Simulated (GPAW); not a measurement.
# InAg3 (Pm-3m) in GPAW: relaxation of cell and atoms with PBEsol+D4

Aim: the relaxation of cell and atoms of InAg3 with PBEsol+D4.

Program: GPAW 26.7.0. These are calculated values, not measurements. Logs are shortened: lines on timing, memory, paths and dates and some standing lists are left out, and cuts for length are marked. The log counts tension as positive stress, the text compression.

### Step 1. Starting point

The structure is cubic, space group Pm-3m (No. 221). The conventional cell has a = 4.144 Å, b = 4.144 Å, c = 4.144 Å, α = 90.00°, β = 90.00°, γ = 90.00°. In (site symmetry m-3m) is surrounded by 12 Ag at 2.93 Å. Ag (site symmetry 4/mmm) has 4 In at 2.93 Å and 8 Ag at 2.93 Å as nearest neighbours.

### Step 2. Relaxation of cell and atoms, PBEsol+D4

run.py reads:

```python
from ase import Atoms
from ase.calculators.mixing import SumCalculator
from ase.filters import FrechetCellFilter
from ase.io import write
from ase.optimize import BFGS
from dftd4.ase import DFTD4
from gpaw import GPAW, PW, setup_paths

setup_paths.insert(0, '.')

atoms = Atoms(['In', 'Ag', 'Ag', 'Ag'],
              cell=[[4.144, 0.0, 0.0],
                    [0.0, 4.144, 0.0],
                    [0.0, 0.0, 4.144]],
              scaled_positions=[[0.0, 0.0, 0.0],
                                [0.5, 0.5, 0.0],
                                [0.5, 0.0, 0.5],
                                [0.0, 0.5, 0.5]],
              pbc=True)

calc = GPAW(mode=PW(600),
            xc='PBEsol',
            kpts={'size': (6, 6, 6), 'gamma': True},
            occupations={'name': 'fermi-dirac', 'width': 0.05},
            nbands=53,
            convergence={'density': 1e-05, 'forces': 0.0001},
            maxiter=150,
            txt='gpaw.txt')
atoms.calc = SumCalculator([calc, DFTD4(method='pbesol')])
opt = BFGS(FrechetCellFilter(atoms), trajectory='relax.traj', logfile='-')
done = opt.run(fmax=0.02, steps=60)
calc.write('gs.gpw')
write('result.traj', atoms)
print('Converged:', done)
print('Cell:', atoms.cell.cellpar().round(4))
print('Volume:', round(atoms.get_volume(), 4))
print(atoms.get_scaled_positions().round(5))
```

Potentials or basis: PAW data sets generated in the run's folder for this functional, pw.

Command:

```bash
gpaw-setup -f PBEsol Ag In
OMP_NUM_THREADS=1 python run.py
```

gpaw.txt:

```text
__  _  _
 | _ |_)|_||  |
 |__||  | ||/\| - 26.7.0

Input parameters:
  mode=PW(ecut=600.0),
  convergence={'density': 1e-05, 'forces': 0.0001},
  kpts=MonkhorstPack(size=(6, 6, 6), gamma=True),
  maxiter=150,
  nbands=53,
  occupations=Occupations(name='fermi-dirac', width=0.05),
  xc=XC(name='PBEsol')

Diagonalizing LCAO Hamiltonian
Converting LCAO to pw mode
    .---------.
   /|         |
  / |         |
 *  |         |
 |Ag|         |
 |  .---------.
 | /  Ag     /
 |/    Ag   /
 In--------*

Atoms  # Å, Bohr magnetons
|   | symbol |        x |        y |        z |    initial magnetic moments |
|---|--------|----------|----------|----------|-----------------------------|
| 0 |     In | 0.000000 | 0.000000 | 0.000000 | ( 0.0000,  0.0000,  0.0000) |
| 1 |     Ag | 2.072000 | 2.072000 | 0.000000 | ( 0.0000,  0.0000,  0.0000) |
| 2 |     Ag | 2.072000 | 0.000000 | 2.072000 | ( 0.0000,  0.0000,  0.0000) |
| 3 |     Ag | 0.000000 | 2.072000 | 2.072000 | ( 0.0000,  0.0000,  0.0000) |

Unit cell  # Å
| periodic |        x |        y |        z |  lengths |    angles |
|----------|----------|----------|----------|----------|-----------|
|      yes | 4.144000 | 0.000000 | 0.000000 | 4.144000 | 90.000000 |
|      yes | 0.000000 | 4.144000 | 0.000000 | 4.144000 | 90.000000 |
|      yes | 0.000000 | 0.000000 | 4.144000 | 4.144000 | 90.000000 |

Number of symmetries: 48
Symmetry operations  # r_c * U_cc + t_c -> r_c
|    | kind |            matrix            |
|----|------|------------------------------|
|  0 |  E   |  1, 0, 0,  0, 1, 0,  0, 0, 1 |
|  1 |  σ   |  1, 0, 0,  0, 1, 0,  0, 0,-1 |
|  2 |  σ   |  1, 0, 0,  0, 0, 1,  0, 1, 0 |
|  3 |  C4  |  1, 0, 0,  0, 0, 1,  0,-1, 0 |
|  4 |  C4  |  1, 0, 0,  0, 0,-1,  0, 1, 0 |
|  5 |  σ   |  1, 0, 0,  0, 0,-1,  0,-1, 0 |
|  6 |  σ   |  1, 0, 0,  0,-1, 0,  0, 0, 1 |
|  7 |  C2  |  1, 0, 0,  0,-1, 0,  0, 0,-1 |
|  8 |  σ   |  0, 1, 0,  1, 0, 0,  0, 0, 1 |
[... 231 lines left out ...]
No gap
No difference between direct/indirect transitions

Stress tensor  # eV/Ang^3
|         x |         y |        z |
|-----------|-----------|----------|
|  0.004519 | -0.000000 | 0.000000 |
| -0.000000 |  0.004519 | 0.000000 |
|  0.000000 |  0.000000 | 0.004519 |

Forces  # eV/Ang
|        x |        y |        z |
|----------|----------|----------|
| -0.00000 |  0.00000 | -0.00000 |  # In   0
| -0.00000 | -0.00000 |  0.00000 |  # Ag   1
| -0.00000 |  0.00000 | -0.00000 |  # Ag   2
|  0.00000 | -0.00000 | -0.00000 |  # Ag   3

Interpolating wave functions to new cell
[... 25 lines left out ...]
|  0 |  E   |  1, 0, 0,  0, 1, 0,  0, 0, 1 |
|  1 |  σ   |  1, 0, 0,  0, 1, 0,  0, 0,-1 |
|  2 |  σ   |  1, 0, 0,  0, 0, 1,  0, 1, 0 |
|  3 |  C4  |  1, 0, 0,  0, 0, 1,  0,-1, 0 |
|  4 |  C4  |  1, 0, 0,  0, 0,-1,  0, 1, 0 |
|  5 |  σ   |  1, 0, 0,  0, 0,-1,  0,-1, 0 |
|  6 |  σ   |  1, 0, 0,  0,-1, 0,  0, 0, 1 |
|  7 |  C2  |  1, 0, 0,  0,-1, 0,  0, 0,-1 |
|  8 |  σ   |  0, 1, 0,  1, 0, 0,  0, 0, 1 |
[... 248 lines left out ...]
         Ag
            Ag
              Ag
       In

Atoms  # Å, Bohr magnetons
|   | symbol |         x |         y |         z |    initial magnetic moments |
|---|--------|-----------|-----------|-----------|-----------------------------|
| 0 |     In |  0.000000 |  0.000000 |  0.000000 | ( 0.0000,  0.0000,  0.0000) |
| 1 |     Ag |  2.049472 |  2.049472 | -0.000000 | ( 0.0000,  0.0000,  0.0000) |
| 2 |     Ag |  2.049472 | -0.000000 |  2.049472 | ( 0.0000,  0.0000,  0.0000) |
| 3 |     Ag | -0.000000 |  2.049472 |  2.049472 | ( 0.0000,  0.0000,  0.0000) |

Unit cell  # Å
| periodic |        x |         y |         z |  lengths |    angles |
|----------|----------|-----------|-----------|----------|-----------|
|      yes | 4.098944 |  0.000000 |  0.000000 | 4.098944 | 90.000000 |
|      yes | 0.000000 |  4.098944 | -0.000000 | 4.098944 | 90.000000 |
|      yes | 0.000000 | -0.000000 |  4.098944 | 4.098944 | 90.000000 |

Number of symmetries: 48
Symmetry operations  # r_c * U_cc + t_c -> r_c
|    | kind |            matrix            |
|----|------|------------------------------|
|  0 |  E   |  1, 0, 0,  0, 1, 0,  0, 0, 1 |
|  1 |  σ   |  1, 0, 0,  0, 1, 0,  0, 0,-1 |
|  2 |  σ   |  1, 0, 0,  0, 0, 1,  0, 1, 0 |
|  3 |  C4  |  1, 0, 0,  0, 0, 1,  0,-1, 0 |
|  4 |  C4  |  1, 0, 0,  0, 0,-1,  0, 1, 0 |
|  5 |  σ   |  1, 0, 0,  0, 0,-1,  0,-1, 0 |
|  6 |  σ   |  1, 0, 0,  0,-1, 0,  0, 0, 1 |
|  7 |  C2  |  1, 0, 0,  0,-1, 0,  0, 0,-1 |
|  8 |  σ   |  0, 1, 0,  1, 0, 0,  0, 0, 1 |
[... 230 lines left out ...]
No gap
No difference between direct/indirect transitions

Stress tensor  # eV/Ang^3
|         x |         y |         z |
|-----------|-----------|-----------|
| -0.018901 | -0.000000 | -0.000000 |
| -0.000000 | -0.018901 | -0.000000 |
| -0.000000 | -0.000000 | -0.018901 |

Forces  # eV/Ang
|        x |        y |        z |
|----------|----------|----------|
|  0.00000 |  0.00000 |  0.00000 |  # In   0
| -0.00000 | -0.00000 | -0.00000 |  # Ag   1
| -0.00000 | -0.00000 | -0.00000 |  # Ag   2
| -0.00000 | -0.00000 | -0.00000 |  # Ag   3

Interpolating wave functions to new cell

         Ag
            Ag
              Ag
       In

Atoms  # Å, Bohr magnetons
|   | symbol |         x |         y |         z |    initial magnetic moments |
|---|--------|-----------|-----------|-----------|-----------------------------|
| 0 |     In |  0.000000 |  0.000000 |  0.000000 | ( 0.0000,  0.0000,  0.0000) |
| 1 |     Ag |  2.050657 |  2.050657 | -0.000000 | ( 0.0000,  0.0000,  0.0000) |
| 2 |     Ag |  2.050657 | -0.000000 |  2.050657 | ( 0.0000,  0.0000,  0.0000) |
| 3 |     Ag | -0.000000 |  2.050657 |  2.050657 | ( 0.0000,  0.0000,  0.0000) |

Unit cell  # Å
| periodic |        x |         y |         z |  lengths |    angles |
|----------|----------|-----------|-----------|----------|-----------|
|      yes | 4.101315 |  0.000000 |  0.000000 | 4.101315 | 90.000000 |
|      yes | 0.000000 |  4.101315 | -0.000000 | 4.101315 | 90.000000 |
|      yes | 0.000000 | -0.000000 |  4.101315 | 4.101315 | 90.000000 |

Number of symmetries: 48
Symmetry operations  # r_c * U_cc + t_c -> r_c
|    | kind |            matrix            |
|----|------|------------------------------|
|  0 |  E   |  1, 0, 0,  0, 1, 0,  0, 0, 1 |
|  1 |  σ   |  1, 0, 0,  0, 1, 0,  0, 0,-1 |
|  2 |  σ   |  1, 0, 0,  0, 0, 1,  0, 1, 0 |
|  3 |  C4  |  1, 0, 0,  0, 0, 1,  0,-1, 0 |
|  4 |  C4  |  1, 0, 0,  0, 0,-1,  0, 1, 0 |
|  5 |  σ   |  1, 0, 0,  0, 0,-1,  0,-1, 0 |
|  6 |  σ   |  1, 0, 0,  0,-1, 0,  0, 0, 1 |
|  7 |  C2  |  1, 0, 0,  0,-1, 0,  0, 0,-1 |
|  8 |  σ   |  0, 1, 0,  1, 0, 0,  0, 0, 1 |
[... 228 lines left out ...]
No gap
No difference between direct/indirect transitions

Stress tensor  # eV/Ang^3
|         x |         y |         z |
|-----------|-----------|-----------|
| -0.017557 |  0.000000 | -0.000000 |
|  0.000000 | -0.017557 | -0.000000 |
| -0.000000 | -0.000000 | -0.017557 |

Forces  # eV/Ang
|       x |        y |       z |
|---------|----------|---------|
| 0.00000 |  0.00000 | 0.00000 |  # In   0
| 0.00000 |  0.00000 | 0.00000 |  # Ag   1
| 0.00000 | -0.00000 | 0.00000 |  # Ag   2
| 0.00000 | -0.00000 | 0.00000 |  # Ag   3

# Writing to gs.gpw (mode='')
```

It took 2.8 min on 1 thread of Arm Neoverse V1, shared host; peak memory 0.27 GiB.

What came out:

```yaml
Free_energy: -15.1087 eV
Relaxed_volume: 17.25 Å³/atom
Relaxed_cell: a = 4.101 Å, b = 4.101 Å, c = 4.101 Å, α = 90.00°, β = 90.00°, γ = 90.00°
Space_group_after_relaxing_to_0.05_Å: Pm-3m (No. 221)
Energy_gained_by_relaxing: 6.0 meV/atom
Ionic_steps: 4
Pressure_after_relaxing: 0.0 GPa
Band_gap_on_the_k_mesh: none (metal or under the smearing width)
Dispersion_energy_per_atom: -0.325 eV
```

The path:
```csv
step,energy change (eV),largest force (eV/Å),pressure (GPa),volume (Å³)
1,0.0000,0.0000,-3.40,71.16
2,-0.0057,0.0000,-2.99,70.88
3,-0.0238,0.0000,0.20,68.87
4,-0.0239,0.0000,-0.01,68.99
```

Final structure:
```
In Ag
1.0
     4.10131    0.00000    0.00000
     0.00000    4.10131    0.00000
     0.00000    0.00000    4.10131
In Ag
1 3
Direct
  0.00000 0.00000 0.00000
  0.50000 0.50000 0.00000
  0.50000 0.00000 0.50000
  0.00000 0.50000 0.50000
```

Levels at points of the mesh, in eV from the Fermi level:
| k point | band 29 | band 30 | band 31 | band 32 | band 33 | band 34 | band 35 | band 36 |
| --- | --- | --- | --- | --- | --- | --- | --- | --- |
| (0.00, 0.00, 0.00) | -3.28 | -3.28 | -0.42 | -0.42 | -0.42 | 3.27 | 4.93 | 4.93 |
| (0.50, 0.00, 0.00) | -4.38 | -3.92 | -3.28 | 3.28 | 3.28 | 3.53 | 4.34 | 4.34 |
| (0.50, 0.50, 0.00) | -4.28 | -3.18 | -2.67 | -1.71 | -1.71 | 5.69 | 5.71 | 7.11 |
| (0.50, 0.50, 0.50) | -3.52 | -2.58 | -2.58 | -2.58 | -1.00 | -0.27 | 2.08 | 2.08 |

Caveat: the real-space grid changes only in steps as the cell moves; pairwise dispersion overbinds metals, which lowers pressure and volume.
